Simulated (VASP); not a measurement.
**ErPd3 under changes of volume**

One of the cells (17.078 Å³/atom); the others are scaled copies at fixed shape and fractional positions:

```
Er Pd
1.0
     4.08789    0.00000    0.00000
     0.00000    4.08789    0.00000
     0.00000    0.00000    4.08789
Er Pd
1 3
Direct
  0.00000 0.00000 0.00000
  0.50000 0.50000 0.00000
  0.50000 0.00000 0.50000
  0.00000 0.50000 0.50000
```

```yaml
Program: VASP 6.6.1
Functional: PBE
Potentials_or_basis: VASP PAW PBE potentials, release 64 (Er, Pd)
Cutoff: 520 eV
k_mesh: 7 × 7 × 7
Occupations: fermi-dirac, width 0.05 eV
Spin: collinear spin, ferromagnetic start
Starting_moments: "[3.0, 0.0, 0.0, 0.0] μB"
```

```tsv
volume (Å³/atom)	energy over the lowest point (meV/atom)	pressure (GPa)
15.739	84.84	17.0
16.073	?	?
16.408	30.29	9.4
17.078	4.27	3.4
17.413	0.00	0.9
17.748	0.72	-1.4
```

What does the run at 16.073 Å³/atom give?

Energy over the lowest point 53.57 meV/atom; pressure 12.9 GPa.

Worked out: A Birch-Murnaghan fit of order 3 (a polynomial in V^(-2/3)) to the other rows has its minimum at 17.53 Å³/atom with B0 = V·E''(V) = 119 GPa and B' = 5.3. It gives 53.60 meV/atom at 16.073 Å³/atom, against the run's 53.57, and -dE/dV = 13.0 GPa, against 12.9.

Energies are extrapolated to zero smearing.

Caveats: the magnetic or orbital state may not be the lowest; without U or exact exchange the f levels are misplaced, which can close gaps and shift moments and volumes.

Run times: 6 timed runs behind this (PBE equation of state; inputs of 4 atoms) took 3 to 4.2 min of wall time each (median 3.6 min), on one MPI rank of Intel Xeon 6975P-C (Granite Rapids). Launch command: `mpirun -np 1 vasp_std > vasp.out`. The hosts were shared with other jobs.
